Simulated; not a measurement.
# Two-dimensional strain map in Co2Ge

Method: DFT PBEsol, scalar-relativistic, plane waves, PAW. Settings: plane waves to 420 eV, k-mesh 12×12×10 (Γ-centred), Gaussian smearing 0.15 eV. No spin polarisation. A magnetic state may lie lower. Energies are free energies at this smearing, counted from the undisturbed cell; pressure is positive in compression.

The starting cell (relaxed at this level; with this scan's settings it stands at 0.1 GPa; it needn't be the usual structure):

```yaml
crystal:
  lattice:
    - [3.94742, 0.00000, 0.00000]
    - [-1.97371, 3.41856, 0.00000]
    - [0.00000, 0.00000, 4.93151]
  atoms:
    - { symbol: Co, position: [0.66667, 0.33333, 0.25000] }
    - { symbol: Co, position: [0.00000, 0.00000, 0.50000] }
    - { symbol: Co, position: [0.00000, 0.00000, 0.00000] }
    - { symbol: Co, position: [0.33333, 0.66667, 0.75000] }
    - { symbol: Ge, position: [0.33333, 0.66667, 0.25000] }
    - { symbol: Ge, position: [0.66667, 0.33333, 0.75000] }
```

The cell is strained by p along both x and y and by q along z, fractional coordinates fixed. Points are written (p, q).

Energy above the undisturbed cell in meV/atom (a dash: not computed):

```
 p \ q  -0.030  -0.015  0.000  0.015  0.030
-0.030    73.1    54.2   43.0   38.6   40.1
-0.015    32.1       –   10.3      –   15.0
 0.000    14.2     3.4    0.0    3.0   11.5
 0.030    35.1       –   34.6      –   57.9
```

Pressure in GPa:

| p \ q | -0.030 | -0.015 | 0.000 | 0.015 | 0.030 |
| --- | --- | --- | --- | --- | --- |
| -0.030 | 26.3 | 21.7 | 17.5 | 13.8 | 10.5 |
| -0.015 | 16.0 | – | 8.0 | – | 1.8 |
| 0.000 | 7.2 | 3.4 | 0.1 | -2.9 | -5.5 |
| 0.030 | -6.3 | – | -12.2 | – | -16.6 |

Time and hardware: 16 of the runs behind this (PBEsol single point; inputs of 6 atoms) took 11 to 18 s of wall time each (median 13 s), on 1 to 2 threads of Arm Neoverse V2 or Intel Xeon 6975P-C (Granite Rapids). Launch command of the longest: `dft run input.yaml --threads 2 --pin off --max-ram 5120MiB --backend cpu --events-out ev --progress --plain --runs-dir out`. The hosts were shared, and the program was a development build.
